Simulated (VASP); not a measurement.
Write the native input for VASP 6.6.1 that does the following.

```yaml
Task: band structure
Functional: PBE
Potentials_or_basis: VASP PAW PBE potentials, release 64 (I, Ge_d)
Cutoff: 520 eV
k_mesh: 6 × 6 × 3
Occupations: fermi-dirac, width 0.05 eV
Spin: spin-orbit coupling, no magnetisation
Further_INCAR_settings: ALGO = Normal; EDIFF = 1e-06
```

Crystal: GeI2.

```xyz
3
Lattice="4.1300 0.0000 0.0000 -2.0650 3.5767 0.0000 0.0000 0.0000 6.7900" Properties=species:S:1:pos:R:3 pbc="T T T"
I     2.0650    1.1922    5.0925
I     0.0000    2.3845    1.6975
Ge    0.0000    0.0000    0.0000
```

One way to write it, as run:

POSCAR

```
GeI2
1.0
    4.1300000000      0.0000000000      0.0000000000
   -2.0650000000      3.5766849176      0.0000000000
    0.0000000000      0.0000000000      6.7900000000
I Ge
2 1
Direct
    0.6666666667      0.3333333333      0.7500000000
    0.3333333333      0.6666666667      0.2500000000
    0.0000000000      0.0000000000      0.0000000000
```

INCAR.step1

```
SYSTEM = GeI2
  PREC = Accurate
  ENCUT = 520
  EDIFF = 1E-6
  ISMEAR = -1
  SIGMA = 0.05
  LREAL = .FALSE.
  LASPH = .TRUE.
  NELM = 60
  ALGO = Normal
  ISIF = 2
  LWAVE = .FALSE.
  LCHARG = .TRUE.
  MAGMOM = 0 0 0 0 0 0 0 0 0
  LORBIT = 11
  LSORBIT = .TRUE.
  GGA_COMPAT = .FALSE.
  GGA = PE
```

KPOINTS.step1

```
regular mesh
0
G
  6 6 3
  0 0 0
```

INCAR.step2

```
SYSTEM = GeI2
  PREC = Accurate
  ENCUT = 520
  EDIFF = 1E-6
  ISMEAR = 0
  SIGMA = 0.05
  LREAL = .FALSE.
  LASPH = .TRUE.
  NELM = 60
  ALGO = Normal
  ISIF = 2
  LWAVE = .FALSE.
  LCHARG = .FALSE.
  MAGMOM = 0 0 0 0 0 0 0 0 0
  LORBIT = 11
  LSORBIT = .TRUE.
  GGA_COMPAT = .FALSE.
  GGA = PE
  ICHARG = 11
```

KPOINTS.step2

```
path GMKGALHA,LM,KH
20
line-mode
reciprocal
 0.0000000000  0.0000000000  0.0000000000  G
 0.5000000000  0.0000000000  0.0000000000  M

 0.5000000000  0.0000000000  0.0000000000  M
 0.3333333333  0.3333333333  0.0000000000  K

 0.3333333333  0.3333333333  0.0000000000  K
 0.0000000000  0.0000000000  0.0000000000  G

 0.0000000000  0.0000000000  0.0000000000  G
 0.0000000000  0.0000000000  0.5000000000  A

 0.0000000000  0.0000000000  0.5000000000  A
 0.5000000000  0.0000000000  0.5000000000  L

 0.5000000000  0.0000000000  0.5000000000  L
 0.3333333333  0.3333333333  0.5000000000  H

 0.3333333333  0.3333333333  0.5000000000  H
 0.0000000000  0.0000000000  0.5000000000  A

 0.5000000000  0.0000000000  0.5000000000  L
 0.5000000000  0.0000000000  0.0000000000  M

 0.3333333333  0.3333333333  0.0000000000  K
 0.3333333333  0.3333333333  0.5000000000  H
```

Potentials or basis: VASP PAW PBE potentials, release 64 (I, Ge_d).

Run with:

```bash
$ cat potpaw_PBE.64/I/POTCAR potpaw_PBE.64/Ge_d/POTCAR > POTCAR
$ cp INCAR.step1 INCAR
$ cp KPOINTS.step1 KPOINTS
$ mpirun -np 1 vasp_ncl > vasp.out
$ cp INCAR.step2 INCAR
$ cp KPOINTS.step2 KPOINTS
$ mpirun -np 1 vasp_ncl > vasp.out
```

Wall time 17 min on 1 thread of Intel(R) Xeon(R) Platinum 8488C (Sapphire Rapids), on a shared host, peak memory 1 GiB.
